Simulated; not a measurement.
ZrCl4: relaxation

The command:

```bash
dft run input.yaml --threads 2 --pin off --max-ram 3584MiB --backend cpu --events-out ev --progress --plain --runs-dir out
```

input.yaml:

```yaml
crystal:
  lattice:
    - [6.441291, 0.0, 0.0]
    - [0.0, 7.500494, 0.0]
    - [-2.093799, 0.0, 5.978948]
  atoms:
    - { symbol: Cl, position: [0.2263, 0.1076, 0.9978] }
    - { symbol: Cl, position: [0.7737, 0.1076, 0.5022] }
    - { symbol: Cl, position: [0.7737, 0.8924, 0.0022] }
    - { symbol: Cl, position: [0.2263, 0.8924, 0.4978] }
    - { symbol: Zr, position: [0.0, 0.1641, 0.25] }
    - { symbol: Zr, position: [0.0, 0.8359, 0.75] }
    - { symbol: Cl, position: [0.7448, 0.3629, 0.0205] }
    - { symbol: Cl, position: [0.2552, 0.3629, 0.4795] }
    - { symbol: Cl, position: [0.2552, 0.6371, 0.9795] }
    - { symbol: Cl, position: [0.7448, 0.6371, 0.5205] }
  symmetry: { tolerance: 0.0003 }
kpoints:
  mp_grid: { grid: [4, 3, 4], shift: [0, 0, 0] }
magnetization:
  spin_polarized: false
scf:
  occupations: { method: fermi_dirac, width: 0.0149 }
  lower_state_search: "off"
hamiltonian:
  pseudopotentials: { kind: paw }
  xc: r2scan
basis:
  ecutwfc: 500
  fft_grid_basis: typed
relax:
  max_steps: 60
  cell: { p_target: 0.0 }
output:
  forces: true
  stress: true
  eigenvalues: true
  bader: true
  populations: true
  elf: true
  write_potential: true
  volumetric_format: npy
  dos:
    e_range: [-12, 8]
    de: 0.05
    projected: { site_lists: { Cl: [Cl], Zr: [Zr] } }
  write_density: true
checkpoint:
  read: saved_state
```

Origin of the cell: a database entry, scaled a little.

The saved state is a converged single point of the same cell.

Output (shortened):

```
Pseudopotentials: kind: paw
Pseudopotential: Cl, paw, valence charge 7, recommended cutoff 500 eV (meta_gga), Cl.paw
Pseudopotential: Zr, paw, valence charge 12, recommended cutoff 500 eV (meta_gga), Zr.paw
Functional definition: r2SCAN
  exchange = r2scan_x(k0 = k0, k1 = k1, a1 = a1)
  correlation = r2scan_c
Crystal: 10 atoms, lattice volume = 288.860 Å³
Basis set: ecut = 500 eV, 7321 PW (Γ), exchange–correlation on 192×240×192 points (64 copies of the dense FFT grid, shifted against one another)
Bands: 50, of which v1, the nominal top of the filled ones, is band 40 counted from 1 (39 counted from 0)
Symmetry: 4 space group operations
Space group: P2/c (ITA 13), of the structure as read, at distance tolerance 2.0e-3 Å
[… 8 lines left out …]
Initial density: read from a saved state, or passed on in memory by an earlier SCF of this step, an earlier step, the calling program or the single point that the run made first
Functional: x = r2scan, c = r2scan; τ floored in thin density (d = 2e-4 eV/Å³)
SCF iter   1: F=-17079.226604 eV  HF=-17079.224123 eV  Δρ=4.10e-4  dr2=3.27e-4  dr2_τ=2.08e-4
SCF iter   2: F=-17079.226782 eV  HF=-17079.226668 eV  Δρ=2.11e-4  dr2=8.94e-5  dr2_τ=4.68e-5
SCF iter   3: F=-17079.226977 eV  HF=-17079.226979 eV  Δρ=4.04e-5  dr2=1.31e-5  dr2_τ=1.27e-6
SCF iter   4: F=-17079.226982 eV  HF=-17079.226982 eV  Δρ=1.90e-5  dr2=1.86e-6  dr2_τ=2.29e-7
SCF iter   5: F=-17079.226983 eV  HF=-17079.226983 eV  Δρ=5.44e-6  dr2=1.15e-7  dr2_τ=2.14e-8
SCF iter   6: F=-17079.226983 eV  HF=-17079.226983 eV  Δρ=1.26e-6  dr2=8.13e-9  dr2_τ=5.54e-10
relax step   1: F+E_penalty+E_count = -17079.226983 eV  Δ(F+E_penalty+E_count) = +0.000e0 eV  max|allowed force component| = 2.018e-1 eV/Å  Δτ_max = 0.0000 Å  P = -0.789 GPa  Ω = 288.860 Å³ […]
relax step   2: F+E_penalty+E_count = -17079.223842 eV  Δ(F+E_penalty+E_count) = +3.141e-3 eV  max|allowed force component| = 2.641e-1 eV/Å  Δτ_max = 0.0620 Å  P = +0.965 GPa  Ω = 293.671 Å³ […]
relax step   3: F+E_penalty+E_count = -17079.246398 eV  Δ(F+E_penalty+E_count) = -1.942e-2 eV  max|allowed force component| = 3.992e-2 eV/Å  Δτ_max = 0.0299 Å  P = +0.012 GPa  Ω = 290.624 Å³ […]
relax step   4: F+E_penalty+E_count = -17079.247511 eV  Δ(F+E_penalty+E_count) = -1.113e-3 eV  max|allowed force component| = 2.146e-2 eV/Å  Δτ_max = 0.0144 Å  P = +0.067 GPa  Ω = 293.127 Å³ […]
relax step   5: F+E_penalty+E_count = -17079.247804 eV  Δ(F+E_penalty+E_count) = -2.930e-4 eV  max|allowed force component| = 5.560e-2 eV/Å  Δτ_max = 0.0177 Å  P = -0.056 GPa  Ω = 295.859 Å³ […]
relax step   6: F+E_penalty+E_count = -17079.248069 eV  Δ(F+E_penalty+E_count) = -2.643e-4 eV  max|allowed force component| = 4.316e-2 eV/Å  Δτ_max = 0.0080 Å  P = +0.013 GPa  Ω = 295.031 Å³ […]
relax step   7: F+E_penalty+E_count = -17079.248208 eV  Δ(F+E_penalty+E_count) = -1.394e-4 eV  max|allowed force component| = 2.590e-3 eV/Å  Δτ_max = 0.0028 Å  P = -0.001 GPa  Ω = 295.120 Å³ […]
relax step   8: F+E_penalty+E_count = -17079.249110 eV  Δ(F+E_penalty+E_count) = -9.024e-4 eV  max|allowed force component| = 2.548e-3 eV/Å  Δτ_max = 0.0000 Å  P = -0.000 GPa  Ω = 295.120 Å³  stress off target by 3.07e-3 GPa […]
SCF 8 converged in 5 iterations: F = -17079.249110 eV  dr2 = 5.33e-11
basis re-selected at this cell: Δ(F+E_penalty+E_count) = -9.024e-4 eV, ΔP = +0.001 GPa vs the last step (what re-selecting the basis moved, of the pressure what is left beyond the Pulay corre […]
SCF converged after 5 iterations
Free energy (F): -17079.249110 eV
Harris-Foulkes:  -17079.249110 eV  (|F-HF|=4.00e-11)
Internal energy: -17079.249110 eV  (E = F + TS)
E sigma→0 (E₀):  -17079.249110 eV
Fermi energy:    2.843248 eV
--- Per-component energies (eV) ---
  E_band       = -746.041859
  E_kinetic    = 1944.372324
  E_local      = -5045.712062  (includes V_loc(G=0)·N_el)
  E_nonlocal   = 379.552003
  E_hartree    = 1755.648931
  E_xc         = -1142.875635
  E_vxc        = -1497.909694  (∫ρ·V_xc dr)
  E_paw        = -11270.866358  (= ΣΔE_a)
  E_vpaw       = -119.669086  (= ΣTr[D̂ρ^β])
  E_aug_tail   = 0.000314  (compensation charges beyond the density's cutoff)
  E_vtau       = 82.026362  (kinetic-family band-sum trace: ∫τ·v_τ [+ j·A + Jᵃ·Aᵃ] dr)
  E_ewald      = -3697.947890
  E_core_change = -1.420738  (= ΣΔE_core)
  E_smearing   = -0.000000  (= −TS)
  Σ components = -17079.249110   (vs F -17079.249110, Δ=0.00e0)
--- Forces (eV/Å), atoms counted from 1 ---
  atom   1  Cl    -0.000798    -0.000731    -0.000151
  atom   2  Cl     0.000798    -0.000731     0.000151
  atom   3  Cl     0.000798     0.000731     0.000151
  atom   4  Cl    -0.000798     0.000731    -0.000151
  atom   5  Zr     0.000000    -0.002548    -0.000000
  atom   6  Zr    -0.000000     0.002548     0.000000
  atom   7  Cl    -0.000563     0.001478    -0.000350
  atom   8  Cl     0.000563     0.001478     0.000350
  atom   9  Cl     0.000563    -0.001478     0.000350
  atom  10  Cl    -0.000563    -0.001478    -0.000350
  max |Σ_I F_I| component: 2.17e-19 eV/Å
--- Stress (GPa, compression-positive) ---
       -0.001734       0.000000       0.002086
        0.000000       0.001092       0.000000
        0.002086       0.000000       0.000176
  P = ⅓ Tr σ = -0.0002 GPa (-0.002 kbar)
--- Relaxed structure (7 steps of the walk, 6 accepted, 1 SCFs on fresh bases) ---
  F+E_penalty+E_count = -17079.249110 eV   max|allowed force component| = 2.548e-3 eV/Å   (the final SCF, on the basis selected at the relaxed cell)
  cell:  # Å, volume = 295.1201 Å³
    - [6.505486, 0.0, 0.073328]
    - [0.0, 7.603623, 0.0]
    - [-2.046601, 0.0, 5.943141]
  atoms:
    - { symbol: Cl, position: [0.221744, 0.105154, 0.995645] }
    - { symbol: Cl, position: [0.778256, 0.105154, 0.504355] }
    - { symbol: Cl, position: [0.778256, 0.894846, 0.004355] }
    - { symbol: Cl, position: [0.221744, 0.894846, 0.495645] }
    - { symbol: Zr, position: [0.0, 0.161981, 0.25] }
    - { symbol: Zr, position: [2.775e-17, 0.838019, 0.75] }
    - { symbol: Cl, position: [0.749824, 0.357471, 0.024899] }
    - { symbol: Cl, position: [0.250176, 0.357471, 0.475101] }
    - { symbol: Cl, position: [0.250176, 0.642529, 0.975101] }
    - { symbol: Cl, position: [0.749824, 0.642529, 0.524899] }
--- Löwdin populations: 10 sites ---
  site symbol       q [e]
     0     Cl      7.2853
     1     Cl      7.2853
     2     Cl      7.2853
     3     Cl      7.2853
     4     Zr     10.8092
     5     Zr     10.8092
     6     Cl      7.2261
     7     Cl      7.2261
     8     Cl      7.2261
     9     Cl      7.2261
  spilling = 0.004197 (of n_electrons = 80.000000)
--- Bader charges: 10 sites ---
  site symbol  charge [e]  shift [e]
     0     Cl     -0.6522     0.0003
     1     Cl     -0.6522     0.0003
     2     Cl     -0.6522     0.0003
     3     Cl     -0.6522     0.0003
     4     Zr      2.4158     0.0009
     5     Zr      2.4158     0.0009
     6     Cl     -0.5557     0.0002
     7     Cl     -0.5557     0.0002
     8     Cl     -0.5557     0.0002
     9     Cl     -0.5557     0.0002
  estimated error of the sums over rays = 5.4e-4 e
```

The starting structure.

Space group P2/c (No. 13); the run's cell has a = 6.441 Å, b = 7.500 Å, c = 6.335 Å, α = 90.00°, β = 109.30°, γ = 90.00°. Shortest distances: Cl–Zr 2.34 Å, Cl–Cl 3.34 Å.

The relaxed structure.

Space group P2/c (No. 13); the run's cell has a = 6.506 Å, b = 7.604 Å, c = 6.286 Å, α = 90.00°, β = 108.36°, γ = 90.00°. Shortest distances: Cl–Zr 2.33 Å, Cl–Cl 3.31 Å.

| Item | Value |
| --- | --- |
| Free energy lowered by | 2.2 meV/atom |
| Volume change | 2.17 % |
| Final pressure | 0.00 GPa |
| Relaxation steps listed | 8 |
| Formation energy (elements under the same functional, gases as molecules, uncorrected) | -2.106 eV/atom |
| Gap on the mesh | 4.09 eV |

Caveats: the relaxation held the start's symmetry, so the end may be a saddle point.

Time: 4.2 min on 2 threads of Intel(R) Xeon(R) Platinum 8375C CPU @ 2.90GHz (Ice Lake) (shared host), peak memory 1.4 GiB, from a saved density.
